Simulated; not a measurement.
## ScS, one cell by several methods

```
CELL_PARAMETERS angstrom
0.00000 2.58300 2.58300
2.58300 0.00000 2.58300
2.58300 2.58300 0.00000
ATOMIC_POSITIONS crystal
Sc 0.50000 0.50000 0.50000
S 0.00000 0.00000 0.00000
```

Atom numbers follow the list: Sc1, S2.

Conventional cell: a = 5.166 Å, b = 5.166 Å, c = 5.166 Å, α = 90.00°, β = 90.00°, γ = 90.00°. Sc (atom 1) is surrounded by 6 S at 2.58 Å. Around S (atom 2) lie 6 Sc at 2.58 Å.

The cell is COD entry 1539525, as deposited and not checked against the literature; nothing was relaxed.

Spin polarisation is left out, and whether a magnetic state lies lower isn't shown here.

All numbers are computed: DFT, PBE, PAW with the program's default frozen-core files, scalar-relativistic; DFT, PBE, all-electron PAW with datasets made for the crystal, scalar-relativistic; DFT, PBE, all-electron LAPW, scalar-relativistic.

For PAW: a Γ-centred 10×10×10 k mesh, Fermi–Dirac smearing of 0.02 eV, cutoff 420 eV, no spin polarisation. The crystal-made all-electron datasets (AE datasets) take a cutoff of 240 eV at this cell. LAPW targets a basis error of 0.25 meV/atom. The runs share mesh, smearing and spin set-up. Plane-wave (PAW) pressures include the program's estimate of the Pulay term.

Stress and pressure are positive in compression.

Levels count from the Fermi level.

```
                      quantity     PAW  AE datasets    LAPW
                pressure (GPa)    3.11         3.12    3.12
highest filled level at K (eV)  -0.541       -0.541  -0.541
  lowest empty level at K (eV)   1.928        1.927   1.927
highest filled level at X (eV)  -2.276       -2.275  -2.275
  lowest empty level at X (eV)   1.002        1.003   1.003
highest filled level at Γ (eV)  -0.375       -0.375  -0.375
  lowest empty level at Γ (eV)   0.131        0.132   0.132
```

PAW's pressure differs from the LAPW value by about 0.01 GPa or less.

Time and hardware: 3 timed runs behind this (inputs of 2 atoms) took 11 to 19 s of wall time each, on one thread (processor not recorded). The program was a development build.
